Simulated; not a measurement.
Levels at Γ against strain in AgI

```
CELL_PARAMETERS angstrom
0.00000 3.03350 3.03350
3.03350 0.00000 3.03350
3.03350 3.03350 0.00000
ATOMIC_POSITIONS crystal
Ag 0.00000 0.00000 0.00000
I 0.50000 0.50000 0.50000
```

Atom numbers follow the list: Ag1, I2.

The conventional cell has a = 6.067 Å, b = 6.067 Å, c = 6.067 Å, α = 90.00°, β = 90.00°, γ = 90.00°. Ag (atom 1) is surrounded by 6 I at 3.03 Å. I (atom 2) is surrounded by 6 Ag at 3.03 Å.

The cell is COD entry 1509386, as deposited and not checked against the literature; nothing was relaxed.

Spin–orbit coupling is left out, though it moves levels of the heavy atoms by tenths of an eV or more.

All numbers below come from DFT, PBEsol, all-electron LAPW, scalar-relativistic.

Numerical set-up: a Γ-centred 8×8×8 k mesh, Fermi–Dirac smearing of 0.02 eV, basis error target 0.25 meV/atom, no spin polarisation.

The cell is scaled evenly. Fractional coordinates are held (clamped ions).

The valence-band top of this crystal doesn't lie at Γ but 1.42 eV above the top filled level there.

Only quantities that a quadratic follows smoothly over the whole series are listed; rougher ones are left out.

```csv
ln(V/Vcell),direct gap at Γ (eV),smallest gap on mesh and path (eV)
-0.0619,2.570,0.320
-0.0408,2.477,0.382
-0.0101,2.350,0.469
0.0000,2.310,0.497
0.0100,2.272,0.524
0.0198,2.235,0.551
0.0392,2.164,0.603
```

**Question.** Fit the series and give the slopes at zero strain.

**Answer.** Least-squares fits y = p0 + p1 x + p2 x² to the rows give direct gap at Γ (eV): p1 = -3.91, p2 = 4.7; smallest gap on mesh and path (eV): p1 = 2.76, p2 = -1.5. So dEg/dln V = -3.9 eV for the direct gap at Γ, which isn't the fundamental gap here: that one has dEg/dln V = 2.8 eV. Semilocal gaps are too small, but their slopes carry over better.

**Question.** One run, at ln(V/Vcell) = -0.0202, is withheld. Predict its row.

**Answer.** The fits give 2.391, 0.441; the run gave 2.391, 0.440.

Run times: 8 timed runs behind this (inputs of 2 atoms) took 7.4 to 19 s of wall time each (median 12 s), on one thread of various Arm Neoverse and Intel Xeon processors. Launch command: `dft run input.yaml --threads 1 --pin off --max-ram 3072MiB --backend cpu --events-out ev --progress --plain --runs-dir out`. The hosts were shared, and the program was a development build.
